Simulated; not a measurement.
# ZrO: the cost of one run

Program: an electronic-structure code. Level of theory: DFT PBEsol, scalar-relativistic, plane waves, PAW. These are calculated values, not measurements.

1 further run of the same task is left out (set aside as unsound or not needed).

## Step 1: The structure to begin with

It takes space group Fm-3m (No. 225, cubic). Conventional cell: a = 4.620 Å, b = 4.620 Å, c = 4.620 Å, α = 90.00°, β = 90.00°, γ = 90.00°. Zr (site symmetry m-3m) is surrounded by 6 O at 2.31 Å. O (site symmetry m-3m) is surrounded by 6 Zr at 2.31 Å.

Structure file:

```xyz
2
Lattice="0.0000 2.3100 2.3100 2.3100 0.0000 2.3100 2.3100 2.3100 0.0000" Properties=species:S:1:pos:R:3 pbc="T T T"
Zr    0.0000    0.0000    0.0000
O     2.3100    2.3100    2.3100
```

The structure comes from the Crystallography Open Database.

## Step 2: A change within the space group

The change: strain xx, yy, zz, yz, xz, xy = -2.4, -2.4, -2.4, +0.0, +0.0, +0.0 %.

input.yaml reads:

```yaml
crystal:
  lattice:
    - [0.0, 2.2535436, 2.2535436]
    - [2.2535436, 0.0, 2.2535436]
    - [2.2535436, 2.2535436, 0.0]
  atoms:
    - { symbol: Zr, position: [0.0, 0.0, 0.0] }
    - { symbol: O, position: [0.5, 0.5, 0.5] }
basis:
  ecutwfc: 420
kpoints:
  mp_grid: { grid: [16, 16, 16] }
hamiltonian:
  xc: pbesol
scf:
  occupations: { method: gaussian, width: 0.1 }
output:
  forces: true
  stress: true
  eigenvalues: true
```

The run is started by

```console
dft run input.yaml --threads 1 --pin off --max-ram 1331MiB --backend cpu --events-out ev --progress --plain --runs-dir out
```

**Question.** How long does this run take on 1 thread of an x86-64 CPU, shared host, and how much memory does it need?

About 5.9 s, with a peak of 0.4 GiB.
